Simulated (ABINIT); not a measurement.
Runs of ABINIT 10.8.3 (patched build) on Cu3Pt. The structure is cubic, space group Pm-3m (No. 221). Conventional cell: a = 3.710 Å, b = 3.710 Å, c = 3.710 Å, α = 90.00°, β = 90.00°, γ = 90.00°. Around Pt (site symmetry m-3m) lie 12 Cu at 2.62 Å. Around Cu (site symmetry 4/mmm) lie 4 Pt at 2.62 Å and 8 Cu at 2.62 Å. 

```tsv
task	level	potentials or basis	k mesh	cutoff (eV)	smearing	bands in the sums	broadening (eV)	scissor shift (eV)	tensor components	stop of the response cycle (tolvrs)	gap on the mesh (eV)	pressure (GPa)
single point	LDA	PseudoDojo NC SR LDA v0.4.1 standard	5 × 5 × 5	1252	fermi-dirac 0.05 eV	-	-	-	-	-	none	-12.4
optical spectrum	PBEsol	PseudoDojo NC SR PBEsol v0.4.1 standard	12 × 12 × 12, shifted	1143	fermi-dirac 0.2 eV	44	0.1	0	[11]	-	-	-7.8
phonons	LDA	PseudoDojo NC SR LDA v0.4.1 standard	8 × 8 × 8	1252	cold (ABINIT) 0.2 eV	-	-	-	-	1e-08	none	(a)
single point	PBEsol	PseudoDojo NC SR PBEsol v0.4.1 standard	5 × 5 × 5	1143	fermi-dirac 0.05 eV	-	-	-	-	-	none	-7.7
```

Alike in all rows: no spin polarisation; cell as given.

Problem. Fill in the values left out.

Solution. (a) -12.8.

Caveats: the intraband (Drude) term is left out (some runs); spectra need much finer meshes, so this one isn't converged (some runs); the cell is more than 3 GPa from zero pressure, which shifts response properties (some runs).

A k mesh can miss the band edges, and the runs leave out spin-orbit coupling on Pt.

A gap of «none» marks a metal or a gap under the smearing width.

Not every run made on this cell is shown here.

Cost: 4 timed runs behind this took 44 s to 17 min of wall time each, on 4 MPI ranks of AMD EPYC 7R43 (Zen 3) or Arm Neoverse V1. For example: LDA single point (4 atoms), 44 s; PBEsol single point (4 atoms), 55 s; LDA phonon run, 17 min. The times give a sense of scale, and aren't a controlled comparison. The hosts were shared, so the times are rough.
